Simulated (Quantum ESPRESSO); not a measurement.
Runs of Quantum ESPRESSO 7.5 on YbAl3. The structure is cubic, space group Pm-3m (No. 221). The conventional cell has a = 4.292 Å, b = 4.292 Å, c = 4.292 Å, α = 90.00°, β = 90.00°, γ = 90.00°. Yb (site symmetry m-3m) has 12 Al at 3.03 Å as nearest neighbours. Al (site symmetry 4/mmm) is surrounded by 4 Yb at 3.03 Å and 8 Al at 3.03 Å. The cell comes from a database or a generator and needn't be the stable form of this composition.

```tsv
level	potentials or basis	cutoff (eV)	form of the LDA correlation	gap on the mesh (eV)	pressure (GPa)	moment (μB)
rev-vdW-DF2	SSSP 1.3 efficiency PBE	748	-	none	-3.8	0.00
LDA	JTH 2.0 LDA	680	PW92	none	-6.8	0.00
AM05	SSSP 1.3 efficiency PBE	748	-	none	-5.6	0.00
vdW-DF	SSSP 1.3 efficiency PBE	748	-	none	(a)	0.00
```

Alike in all rows: task band structure; spin collinear, ferromagnetic start; cell as given; k mesh 6 × 6 × 6; smearing fermi-dirac 0.05 eV.

**Question.** Fill in the values left out.

**Answer.** (a) -0.3.

Caveats: some levels on the path didn't converge; spin-orbit coupling is left out, which moves the levels of the heavy elements; without U or exact exchange the f levels are misplaced, which can close gaps and shift moments and volumes; the potentials were made for another functional, which shifts forces and pressure (some runs).

A k mesh can miss the band edges, and the runs leave out spin-orbit coupling on Yb.

A gap of «none» marks a metal or a gap under the smearing width.

Wall times with 4 atoms in the input: LDA band structure, 4.6 min; AM05 band structure, 6.6 min; vdW-DF band structure, 14 min; rev-vdW-DF2 band structure, 14 min. They ran on one thread of AMD EPYC 7B13 (Zen 3). Each time covers all that its run computed. The hosts were shared with other jobs.
